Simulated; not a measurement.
## Band structure of K₃Sb

```
CELL_PARAMETERS angstrom
0.00000 4.22756 4.22756
4.22756 0.00000 4.22756
4.22756 4.22756 0.00000
ATOMIC_POSITIONS crystal
K 0.50000 0.50000 0.50000
K 0.75000 0.75000 0.75000
K 0.25000 0.25000 0.25000
Sb 0.00000 0.00000 0.00000
```

Atom numbers follow the list: K1, K2, K3, Sb4.

Structure from Materials Project entry mp-10159 (possibly hypothetical), not relaxed further.

No spin–orbit coupling, which matters for the heavy atoms here.

The calculation used DFT, r2SCAN, all-electron LAPW, scalar-relativistic.

Sampling and basis: a Γ-centred 6×6×6 k mesh, Fermi–Dirac smearing of 0.02 eV, basis error target 0.5 meV/atom, no spin polarisation.

Points in fractions of the reciprocal vectors of this cell: Γ (0, 0, 0), X (0.5, 0, 0.5), U (0.625, 0.25, 0.625), K (0.375, 0.375, 0.75), L (0.5, 0.5, 0.5), W (0.5, 0.25, 0.75). The path joins them by straight lines in the order Γ–X–U–K–Γ–L–W–X; legs that retrace an earlier one aren't tabulated. Energies are in eV from the top of the valence band.

Task: Is there a gap, and where are the band edges?

Result: 1.34 eV, direct at Γ.

Task: List the levels between -14 and 3.5 eV at the symmetry points.

Result: 
Γ: -7.40, 0.00 (×3), 1.34, 3.24 (×2)
X: -7.17, -1.03, -0.06 (×2), 1.96, 2.59
U: -7.17, -0.82, -0.53, -0.08, 2.36, 3.27
K: -7.17, -0.82, -0.53, -0.08, 2.36, 3.27
L: -7.20, -1.17, -0.10 (×2), 3.02
W: -7.16, -0.63 (×2), -0.25, 2.42

Kohn–Sham gaps of semilocal functionals usually fall short of measured ones.

Time and hardware: the run behind this (4 atoms in its input) took 25 s of wall time on one thread (processor not recorded). The program was a development build.
